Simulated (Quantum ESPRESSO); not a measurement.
# SiC (Moissanite 3C) (F-43m) in Quantum ESPRESSO: further runs

The runs below take SiC (Moissanite 3C) through dielectric tensor, with LDA, PBE, PBEsol, WC.

Program: Quantum ESPRESSO 7.5. These are calculated values, not measurements. Logs are shortened: lines on timing, memory, paths and dates and some standing lists are left out, and cuts for length are marked.

**What was measured.**

From “Infrared properties of SiC particles”, 1999, arxiv:astro-ph/9903031, for a bulk crystal of SiC: high-frequency dielectric constant 6.49.

The runs below are set against these values where they give the same quantity.

## Step 1: The crystal as given

The structure is cubic, space group F-43m (No. 216). Conventional cell: a = 4.358 Å, b = 4.358 Å, c = 4.358 Å, α = 90.00°, β = 90.00°, γ = 90.00°. Si (site symmetry -43m) has 4 C at 1.89 Å as nearest neighbours. Around C (site symmetry -43m) lie 4 Si at 1.89 Å.

## Step 2: Dielectric tensor, LDA

Contents of pw.in:

```
&CONTROL
  calculation = 'scf'
  prefix = 'pwscf'
  outdir = './tmp'
  pseudo_dir = './pseudo'
  tprnfor = .true.
  tstress = .true.
  disk_io = 'low'
/
&SYSTEM
  ibrav = 0
  nat = 2
  ntyp = 2
  ecutwfc = 45
  ecutrho = 360
  nbnd = 9
  occupations = 'smearing'
  smearing = 'fd'
  degauss = 0.00367493
/
&ELECTRONS
  conv_thr = 4d-10
  electron_maxstep = 120
  mixing_beta = 0.5
/
ATOMIC_SPECIES
Si    28.0850 si_lda_v1.uspp.F.UPF
C     12.0110 c_lda_v1.2.uspp.F.UPF
CELL_PARAMETERS bohr
   0.0000000000    4.1177132256    4.1177132256
   4.1177132256    0.0000000000    4.1177132256
   4.1177132256    4.1177132256    0.0000000000
ATOMIC_POSITIONS bohr
Si     0.0000000000    0.0000000000    0.0000000000
C      6.1765698383    6.1765698383    6.1765698383
K_POINTS automatic
8 8 8 1 1 1
```

Contents of scf2.in:

```
&CONTROL
  calculation = 'scf'
  prefix = 'pwscf'
  outdir = './tmp'
  pseudo_dir = './pseudo'
  tprnfor = .true.
  tstress = .true.
  disk_io = 'low'
/
&SYSTEM
  ibrav = 0
  nat = 2
  ntyp = 2
  ecutwfc = 45
  ecutrho = 360
  nbnd = 9
  occupations = 'fixed'
/
&ELECTRONS
  conv_thr = 1d-13
  electron_maxstep = 120
  mixing_beta = 0.5
  startingpot = 'file'
  startingwfc = 'file'
/
ATOMIC_SPECIES
Si    28.0850 si_lda_v1.uspp.F.UPF
C     12.0110 c_lda_v1.2.uspp.F.UPF
CELL_PARAMETERS bohr
   0.0000000000    4.1177132256    4.1177132256
   4.1177132256    0.0000000000    4.1177132256
   4.1177132256    4.1177132256    0.0000000000
ATOMIC_POSITIONS bohr
Si     0.0000000000    0.0000000000    0.0000000000
C      6.1765698383    6.1765698383    6.1765698383
K_POINTS automatic
8 8 8 1 1 1
```

Contents of ph.in:

```
dielectric of SiC
&INPUTPH
  prefix = 'pwscf'
  outdir = './tmp'
  tr2_ph = 1d-18
  fildyn = 'dyn'
  niter_ph = 90
  alpha_mix(1) = 0.7
  epsil = .true.
  trans = .false.
  zeu = .true.
/
0.0000000000 0.0000000000 0.0000000000
```

Potentials or basis: GBRV 1.5 LDA.

Started as:

```bash
> OMP_NUM_THREADS=1 pw.x -in pw.in > pw.out
> OMP_NUM_THREADS=1 pw.x -in scf2.in > scf2.out
> OMP_NUM_THREADS=1 ph.x -in ph.in > ph.out
```

pw.out:

```text
This program is part of the open-source Quantum ESPRESSO suite
     for quantum simulation of materials; please cite
[... 9 lines left out ...]
     --------------------
     sticks:   dense  smooth     PW     G-vecs:    dense   smooth      PW
     Sum         847     421    151                16145     5769    1139

     Using Slab Decomposition

     bravais-lattice index     =            0
     lattice parameter (alat)  =       5.8233  a.u.
     unit-cell volume          =     139.6363 (a.u.)^3
     number of atoms/cell      =            2
     number of atomic types    =            2
     number of electrons       =         8.00
     number of Kohn-Sham states=            9
     kinetic-energy cutoff     =      45.0000  Ry
     charge density cutoff     =     360.0000  Ry
     scf convergence threshold =      4.0E-10
     mixing beta               =       0.5000
     number of iterations used =            8  plain     mixing
     Exchange-correlation= SLA  PZ   NOGX NOGC
                           (   1   1   0   0   0   0   0)

     celldm(1)=   5.823326  celldm(2)=   0.000000  celldm(3)=   0.000000
     celldm(4)=   0.000000  celldm(5)=   0.000000  celldm(6)=   0.000000

     crystal axes: (cart. coord. in units of alat)
               a(1) = (   0.000000   0.707107   0.707107 )
               a(2) = (   0.707107   0.000000   0.707107 )
               a(3) = (   0.707107   0.707107   0.000000 )

     reciprocal axes: (cart. coord. in units 2 pi/alat)
               b(1) = ( -0.707107  0.707107  0.707107 )
               b(2) = (  0.707107 -0.707107  0.707107 )
               b(3) = (  0.707107  0.707107 -0.707107 )

     PseudoPot. # 1 for Si read from file:
     si_lda_v1.uspp.F.UPF
     Pseudo is Ultrasoft + core correction, Zval =  4.0
     Generated by new atomic code, or converted to UPF format
     Using radial grid of  899 points,  6 beta functions with:
                l(1) =   0
                l(2) =   0
                l(3) =   1
                l(4) =   1
                l(5) =   2
                l(6) =   2
     Q(r) pseudized with  8 coefficients,  rinner =    0.900   0.900   0.900
                                                       0.900   0.900

     PseudoPot. # 2 for C  read from file:
     c_lda_v1.2.uspp.F.UPF
     Pseudo is Ultrasoft + core correction, Zval =  4.0
     Generated by new atomic code, or converted to UPF format
     Using radial grid of  721 points,  4 beta functions with:
                l(1) =   0
                l(2) =   0
                l(3) =   1
                l(4) =   1
     Q(r) pseudized with  8 coefficients,  rinner =    1.100   1.100   1.100

     atomic species   valence    mass     pseudopotential
     Si                4.00    28.08500     Si( 1.00)
     C                 4.00    12.01100     C ( 1.00)

     24 Sym. Ops. (no inversion) found

   Cartesian axes

     site n.     atom                  positions (alat units)
         1        Si     tau(   1) = (   0.0000000   0.0000000   0.0000000  )
         2        C      tau(   2) = (   1.0606602   1.0606602   1.0606602  )

     number of k points=    60  Fermi-Dirac smearing, width (Ry)=  0.0037
                       cart. coord. in units 2pi/alat
        k(    1) = (   0.0441942   0.0441942   0.0441942), wk =   0.0078125
        k(    2) = (   0.1325825   0.1325825  -0.0441942), wk =   0.0234375
        k(    3) = (   0.2209709   0.2209709  -0.1325825), wk =   0.0234375
        k(    4) = (   0.3093592   0.3093592  -0.2209709), wk =   0.0234375
        k(    5) = (  -0.3093592  -0.3093592   0.3977476), wk =   0.0234375
        k(    6) = (  -0.2209709  -0.2209709   0.3093592), wk =   0.0234375
[... 52 lines left out ...]
        k(   59) = (   0.3093592   0.3093592   0.3093592), wk =   0.0078125
        k(   60) = (  -0.3093592  -0.3093592   0.9280777), wk =   0.0234375

     Dense  grid:    16145 G-vectors     FFT dimensions: (  36,  36,  36)

     Smooth grid:     5769 G-vectors     FFT dimensions: (  25,  25,  25)

     Initial potential from superposition of free atoms

     starting charge       7.9994, renormalised to       8.0000
     Starting wfcs are    8 randomized atomic wfcs +    1 random wfcs

     Self-consistent Calculation

     iteration #  1     ecut=    45.00 Ry     beta= 0.50
     Davidson diagonalization with overlap
     ethr =  1.00E-02,  avg # of iterations =  5.0

     total energy              =     -21.08526153 Ry
     estimated scf accuracy    <       0.45966082 Ry

     iteration #  2     ecut=    45.00 Ry     beta= 0.50
     Davidson diagonalization with overlap
     ethr =  5.75E-03,  avg # of iterations =  1.6

     total energy              =     -21.19633505 Ry
     estimated scf accuracy    <       0.02747498 Ry

     iteration #  3     ecut=    45.00 Ry     beta= 0.50
     Davidson diagonalization with overlap
     ethr =  3.43E-04,  avg # of iterations =  2.4

     total energy              =     -21.19981016 Ry
     estimated scf accuracy    <       0.00280748 Ry

     iteration #  4     ecut=    45.00 Ry     beta= 0.50
     Davidson diagonalization with overlap
     ethr =  3.51E-05,  avg # of iterations =  2.1

     total energy              =     -21.20001101 Ry
     estimated scf accuracy    <       0.00014093 Ry

     iteration #  5     ecut=    45.00 Ry     beta= 0.50
     Davidson diagonalization with overlap
     ethr =  1.76E-06,  avg # of iterations =  4.2

     total energy              =     -21.20008567 Ry
     estimated scf accuracy    <       0.00001755 Ry

     iteration #  6     ecut=    45.00 Ry     beta= 0.50
     Davidson diagonalization with overlap
     ethr =  2.19E-07,  avg # of iterations =  2.4

     total energy              =     -21.20009025 Ry
     estimated scf accuracy    <       0.00000008 Ry

     iteration #  7     ecut=    45.00 Ry     beta= 0.50
     Davidson diagonalization with overlap
     ethr =  1.05E-09,  avg # of iterations =  3.1

     total energy              =     -21.20009034 Ry
     estimated scf accuracy    <       0.00000002 Ry

     iteration #  8     ecut=    45.00 Ry     beta= 0.50
     Davidson diagonalization with overlap
     ethr =  3.08E-10,  avg # of iterations =  1.0

     total energy              =     -21.20009034 Ry
     estimated scf accuracy    <          2.9E-09 Ry

     iteration #  9     ecut=    45.00 Ry     beta= 0.50
     Davidson diagonalization with overlap
     ethr =  3.64E-11,  avg # of iterations =  1.9

     End of self-consistent calculation

          k = 0.0442 0.0442 0.0442 (   722 PWs)   bands (ev):

    -6.0218   8.7975   9.1631   9.1631  15.6606  16.4779  16.5158  16.5158
    23.1878

          k = 0.1326 0.1326-0.0442 (   705 PWs)   bands (ev):

    -5.6158   7.2702   8.4676   9.1103  15.8271  16.6324  16.7203  17.5882
    21.4964

          k = 0.2210 0.2210-0.1326 (   715 PWs)   bands (ev):

    -4.6307   4.4944   7.9776   8.7212  15.3052  16.8875  16.9971  18.6064
    21.5936

          k = 0.3094 0.3094-0.2210 (   718 PWs)   bands (ev):

    -3.2205   1.8586   7.7608   8.2984  14.9242  16.3861  16.5954  19.3911
    23.7930

          k =-0.3094-0.3094 0.3977 (   715 PWs)   bands (ev):

    -2.4655   0.7806   7.8460   8.0414  14.7818  16.0887  16.6097  19.4931
    24.7068

          k =-0.2210-0.2210 0.3094 (   717 PWs)   bands (ev):

    -3.7126   2.6668   8.0468   8.1828  14.9159  16.3476  17.0783  19.1379
    22.7552

          k =-0.1326-0.1326 0.2210 (   712 PWs)   bands (ev):

    -5.0185   5.4511   8.3329   8.6471  15.3176  16.7040  17.4855  18.1227
    21.2473

          k =-0.0442-0.0442 0.1326 (   711 PWs)   bands (ev):

    -5.8180   8.0972   8.7997   8.9803  15.7571  16.2284  17.0353  17.1060
    21.5475

          k = 0.2210 0.0442 0.0442 (   703 PWs)   bands (ev):

    -5.4134   7.2031   8.2266   8.4075  14.9912  16.5732  17.8412  17.9087
    20.2727
[... 61 lines left out ...]
          k = 0.5745 0.0442 0.0442 (   714 PWs)   bands (ev):

    -2.0668   2.6699   5.9313   6.2465  11.1701  13.9281  22.0556  22.1527
    23.2695

          k =-0.0442-0.5745 0.6629 (   717 PWs)   bands (ev):

    -1.0794   1.7577   5.0548   5.8868  11.6148  14.5891  21.6443  22.7982
    23.0697

          k = 0.0442-0.4861 0.5745 (   711 PWs)   bands (ev):

    -1.0563   1.9641   3.8209   6.3413  12.6362  16.9454  20.1509  21.5174
    22.2329

          k = 0.1326-0.3977 0.4861 (   708 PWs)   bands (ev):

    -1.8148   1.4830   5.1614   7.1708  13.9256  17.1226  19.0573  20.1512
    22.5791

          k = 0.2210-0.3094 0.3977 (   713 PWs)   bands (ev):

    -2.6487   1.3063   7.2401   7.9310  14.9108  15.9653  17.1711  19.7849
    23.6510

          k =-0.6629 0.0442 0.0442 (   712 PWs)   bands (ev):

    -1.1531   1.6312   5.7272   6.0820  10.8213  13.6846  22.7745  22.8018
    23.5787

          k =-0.5745 0.1326-0.0442 (   712 PWs)   bands (ev):

    -1.9353   2.6324   5.3484   6.1008  11.9304  14.8115  20.7548  22.1073
    23.1689

          k =-0.4861 0.2210-0.1326 (   711 PWs)   bands (ev):

    -2.4991   2.3903   5.7461   6.9420  13.5054  17.0759  18.5337  19.7374
    22.8194

          k =-0.4861 0.0442 0.0442 (   711 PWs)   bands (ev):

    -3.0999   3.9195   6.3381   6.5683  11.8573  14.4232  20.9898  21.1814
    22.5183

          k =-0.3977 0.1326-0.0442 (   713 PWs)   bands (ev):

    -3.8534   4.5533   6.5184   7.3028  13.4731  15.9299  18.6542  19.8374
    21.8766

          k =-0.3094 0.0442 0.0442 (   704 PWs)   bands (ev):

    -4.8150   6.2116   7.6029   7.6636  13.9342  16.1178  18.6847  18.9618
    20.5110

          k = 0.1326 0.1326 0.1326 (   712 PWs)   bands (ev):

    -5.4154   6.3966   8.8168   8.8168  15.4322  16.9913  16.9913  17.7562
    22.0618

          k = 0.2210 0.2210 0.0442 (   712 PWs)   bands (ev):

    -4.8215   5.4327   7.2057   8.8848  16.0018  16.7871  17.0583  18.1128
    20.6928

          k = 0.3094 0.3094-0.0442 (   718 PWs)   bands (ev):

    -3.6892   3.7750   5.7761   8.3778  15.3334  17.2085  17.6007  18.6815
    21.0662

          k =-0.3094-0.3094 0.5745 (   708 PWs)   bands (ev):

    -2.3113   1.6490   5.6564   7.7405  14.2716  17.1851  17.8758  20.1447
    23.7927

          k =-0.2210-0.2210 0.4861 (   712 PWs)   bands (ev):

    -2.2987   1.6212   6.1232   7.3192  13.6979  17.2298  18.3541  19.5249
    22.9171

          k =-0.1326-0.1326 0.3977 (   710 PWs)   bands (ev):

    -3.6774   3.7910   6.9285   7.2653  13.6702  16.6596  18.4431  18.9827
    22.2460

          k = 0.3094 0.1326 0.1326 (   710 PWs)   bands (ev):

    -4.4336   4.5708   7.7839   7.9485  14.6834  16.9131  17.8850  18.1588
    21.4698

          k = 0.3977 0.2210 0.0442 (   714 PWs)   bands (ev):
[... 74 lines left out ...]
          k = 0.3977 0.2210 0.2210 (   714 PWs)   bands (ev):

    -3.0355   2.0114   7.3259   7.6588  14.4654  16.5104  17.5970  19.3462
    22.7696

          k =-0.2210-0.3977 0.8397 (   713 PWs)   bands (ev):

    -2.1394   1.7876   5.5262   7.0390  14.4008  16.4984  19.0724  19.7381
    22.6153

          k =-0.1326-0.3094 0.7513 (   713 PWs)   bands (ev):

    -1.1700   2.0848   3.8531   6.0165  13.8279  17.6612  19.3257  20.2763
    22.2246

          k =-0.8397 0.2210 0.2210 (   708 PWs)   bands (ev):

    -1.6554   1.6062   4.8229   7.0711  13.1177  17.7902  19.2473  19.9411
    22.6894

          k = 0.3094 0.3094 0.3094 (   715 PWs)   bands (ev):

    -2.8265   1.1312   8.1916   8.1916  14.6396  16.4235  16.4235  19.1392
    24.9479

          k =-0.3094-0.3094 0.9281 (   709 PWs)   bands (ev):

    -2.2954   0.9649   6.8883   7.8777  14.6790  16.2948  17.1268  20.0632
    24.2430

     the Fermi energy is     9.9938 ev

!    total energy              =     -21.20009034 Ry
     estimated scf accuracy    <          6.2E-12 Ry
     smearing contrib. (-TS)   =      -0.00000000 Ry
     internal energy E=F+TS    =     -21.20009034 Ry

     The total energy is F=E-TS. E is the sum of the following terms:
     one-electron contribution =       5.52356059 Ry
     hartree contribution      =       2.31325402 Ry
     xc contribution           =      -8.10568319 Ry
     ewald contribution        =     -20.93122177 Ry

     convergence has been achieved in   9 iterations

     Forces acting on atoms (cartesian axes, Ry/au):

     atom    1 type  1   force =     0.00000000    0.00000000    0.00000000
     atom    2 type  2   force =     0.00000000    0.00000000   -0.00000000

     Total force =     0.000000     Total SCF correction =     0.000000

     Computing stress (Cartesian axis) and pressure

          total   stress  (Ry/bohr**3)                   (kbar)     P=      -45.35
  -0.00030828   0.00000000   0.00000000          -45.35        0.00        0.00
   0.00000000  -0.00030828  -0.00000000            0.00      -45.35       -0.00
   0.00000000  -0.00000000  -0.00030828            0.00       -0.00      -45.35

=------------------------------------------------------------------------------=
   JOB DONE.
=------------------------------------------------------------------------------=
```

Wall time 40 s (1 thread of Arm Neoverse V1, shared host); peak memory 0.09 GiB.

Results:

```
Free energy                             : -288.4419 eV
Pressure                                : -4.5 GPa
Electronic dielectric tensor (diagonal) : 6.97
Born charges (mean of the diagonal)     : Si +2.72; C -2.72 e
```

Electronic dielectric tensor:
```
6.97 0.00 0.00
0.00 6.97 0.00
0.00 0.00 6.97
```

Born effective charge tensors (e):
atom 1, Si
```
2.72 0.00 0.00
0.00 2.72 0.00
0.00 0.00 2.72
```
atom 2, C
```
-2.72  0.00  0.00
 0.00 -2.72  0.00
 0.00  0.00 -2.72
```

Caveat: the cell is more than 3 GPa from zero pressure, which shifts response properties.

## Step 3: Dielectric tensor, PBE

Edit pw.in of step 2 so:

```diff
@@ -26,4 +26,4 @@
 ATOMIC_SPECIES
-Si    28.0850 si_lda_v1.uspp.F.UPF
-C     12.0110 c_lda_v1.2.uspp.F.UPF
+Si    28.0850 si_pbe_v1.uspp.F.UPF
+C     12.0110 c_pbe_v1.2.uspp.F.UPF
 CELL_PARAMETERS bohr
```

Edit scf2.in of step 2 so:

```diff
@@ -26,4 +26,4 @@
 ATOMIC_SPECIES
-Si    28.0850 si_lda_v1.uspp.F.UPF
-C     12.0110 c_lda_v1.2.uspp.F.UPF
+Si    28.0850 si_pbe_v1.uspp.F.UPF
+C     12.0110 c_pbe_v1.2.uspp.F.UPF
 CELL_PARAMETERS bohr
```

ph.in is that of step 2.

Potentials or basis: GBRV 1.5 PBE.

Started as:

```bash
> OMP_NUM_THREADS=1 pw.x -in pw.in > pw.out
> OMP_NUM_THREADS=1 pw.x -in scf2.in > scf2.out
> OMP_NUM_THREADS=1 ph.x -in ph.in > ph.out
```

pw.out:

```text
This program is part of the open-source Quantum ESPRESSO suite
     for quantum simulation of materials; please cite
[... 9 lines left out ...]
     --------------------
     sticks:   dense  smooth     PW     G-vecs:    dense   smooth      PW
     Sum         847     421    151                16145     5769    1139

     Using Slab Decomposition

     bravais-lattice index     =            0
     lattice parameter (alat)  =       5.8233  a.u.
     unit-cell volume          =     139.6363 (a.u.)^3
     number of atoms/cell      =            2
     number of atomic types    =            2
     number of electrons       =         8.00
     number of Kohn-Sham states=            9
     kinetic-energy cutoff     =      45.0000  Ry
     charge density cutoff     =     360.0000  Ry
     scf convergence threshold =      4.0E-10
     mixing beta               =       0.5000
     number of iterations used =            8  plain     mixing
     Exchange-correlation= SLA  PW   PBE  PBE
                           (   1   4   3   4   0   0   0)
[... 175 lines left out ...]
     Davidson diagonalization with overlap
     ethr =  2.02E-10,  avg # of iterations =  2.1

     End of self-consistent calculation

          k = 0.0442 0.0442 0.0442 (   722 PWs)   bands (ev):

    -5.8612   9.0323   9.4025   9.4025  15.8747  16.8267  16.8699  16.8699
    23.4784
[... 293 lines left out ...]
    -2.1858   1.2246   7.1305   8.1214  15.0003  16.6181  17.4642  20.4433
    24.6912

     the Fermi energy is    10.2599 ev

!    total energy              =     -21.11725930 Ry
     estimated scf accuracy    <          1.2E-10 Ry
     smearing contrib. (-TS)   =      -0.00000000 Ry
     internal energy E=F+TS    =     -21.11725930 Ry

     The total energy is F=E-TS. E is the sum of the following terms:
     one-electron contribution =       5.60004259 Ry
     hartree contribution      =       2.33458003 Ry
     xc contribution           =      -8.12066015 Ry
     ewald contribution        =     -20.93122177 Ry

     convergence has been achieved in   8 iterations

     Forces acting on atoms (cartesian axes, Ry/au):

     atom    1 type  1   force =    -0.00000000    0.00000000   -0.00000000
     atom    2 type  2   force =     0.00000000   -0.00000000    0.00000000

     Total force =     0.000000     Total SCF correction =     0.000000

     Computing stress (Cartesian axis) and pressure

          total   stress  (Ry/bohr**3)                   (kbar)     P=       30.26
   0.00020571  -0.00000000  -0.00000000           30.26       -0.00       -0.00
  -0.00000000   0.00020571  -0.00000000           -0.00       30.26       -0.00
   0.00000000  -0.00000000   0.00020571            0.00       -0.00       30.26

=------------------------------------------------------------------------------=
   JOB DONE.
=------------------------------------------------------------------------------=
```

scf2.out:

```text
This program is part of the open-source Quantum ESPRESSO suite
     for quantum simulation of materials; please cite
[... 9 lines left out ...]
     --------------------
     sticks:   dense  smooth     PW     G-vecs:    dense   smooth      PW
     Sum         847     421    151                16145     5769    1139
[... 490 lines left out ...]
   0.00020565   0.00000000   0.00000000           30.25        0.00        0.00
   0.00000000   0.00020565   0.00000000            0.00       30.25        0.00
   0.00000000   0.00000000   0.00020565            0.00        0.00       30.25

=------------------------------------------------------------------------------=
   JOB DONE.
=------------------------------------------------------------------------------=
```

Wall time 43 s (1 thread of Arm Neoverse V1, shared host); peak memory 0.09 GiB.

Results:

```
Free energy                             : -287.3149 eV
Pressure                                : 3.0 GPa
Electronic dielectric tensor (diagonal) : 6.94
Born charges (mean of the diagonal)     : Si +2.72; C -2.72 e
```

Electronic dielectric tensor:
```
6.94 0.00 0.00
0.00 6.94 0.00
0.00 0.00 6.94
```

Born effective charge tensors (e):
atom 1, Si
```
2.72 0.00 0.00
0.00 2.72 0.00
0.00 0.00 2.72
```
atom 2, C
```
-2.72  0.00  0.00
 0.00 -2.72  0.00
 0.00  0.00 -2.72
```

Caveat: the cell is more than 3 GPa from zero pressure, which shifts response properties.

(Part 1 of 3 ends here.)
